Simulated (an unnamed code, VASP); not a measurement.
**Cr: VASP beside the unnamed code**

The input INCAR:

```
PREC = Accurate ; ENCUT = 520
EDIFF = 1E-6 ; ISMEAR = 0
SIGMA = 0.15 ; LREAL = F
LASPH = T ; NELM = 60
ALGO = Fast ; ISIF = 2
LWAVE = F ; LCHARG = F
GGA = PE ; NBANDS = 12
```

File KPOINTS:

```
regular mesh
0
Gamma
  24 24 24
```

File POSCAR:

```
Cr
1.0
   -1.5573060000      1.5573060000      1.4419500000
    1.5573060000     -1.5573060000      1.4419500000
    1.5573060000      1.5573060000     -1.4419500000
Cr
1
Direct
    0.0000000000      0.0000000000      0.0000000000
```

Input for the unnamed code:

```yaml
crystal:
  lattice:
    - [-1.557306, 1.557306, 1.44195]
    - [1.557306, -1.557306, 1.44195]
    - [1.557306, 1.557306, -1.44195]
  atoms:
    - { symbol: Cr, position: [0.0, 0.0, 0.0] }
basis:
  ecutwfc: 420
kpoints:
  mp_grid: { grid: [24, 24, 24] }
hamiltonian:
  xc: pbe
scf:
  occupations: { method: gaussian, width: 0.15 }
output:
  forces: true
  stress: true
  eigenvalues: true
```

Change from the starting cell: strain +0.080 along x and y, +0.000 along z, atoms carried along.

Alike in both runs: task single point; functional PBE; k mesh 24 × 24 × 24; occupations gaussian, width 0.15 eV; no spin polarisation.

|  | VASP | unnamed code |
| --- | --- | --- |
| version | VASP 6.6.1 | unnamed code |
| potentials or method | VASP PAW PBE potentials, release 64 (Cr_pv) | scalar-relativistic, plane waves, PAW |
| plane-wave cutoff (eV) | 520 | 420 |
| valence electrons in the cell | 12 | 14 |

The unnamed code gave:

| Property | Result |
| --- | --- |
| gap on the k mesh at the Fermi level (eV) | none |
| pressure (GPa) | -32.0 |
| largest component of the traceless stress (GPa) | 11.14 |

Estimate VASP's values.

gap on the k mesh at the Fermi level (eV): none; pressure (GPa): -32.1; largest component of the traceless stress (GPa): 11.02.

A gap of «none» marks a metal or a gap that the smearing closes. The two sets of potentials don't hold the same shells in valence.

Caveats: the cell as given lies far from equilibrium; so large a pressure means that the cell lies far from this level's equilibrium, or that cutoff or potentials fall short (VASP); the run has no spin polarisation. Spin polarisation is off, so any magnetic state and its effect on volume and gap are missing.

Cost of the runs:

- unnamed code: 6.7 s of wall time on 1 thread of an Arm Neoverse V2, started by `dft run input.yaml --threads 1 --pin off --max-ram 2560MiB --backend cpu --events-out ev --progress --plain --runs-dir out`.

Each run was timed once on a host shared with other jobs, which can slow it. A run may also have computed things that aren't shown. The unnamed code was a development build. These times show the scale of the cost.
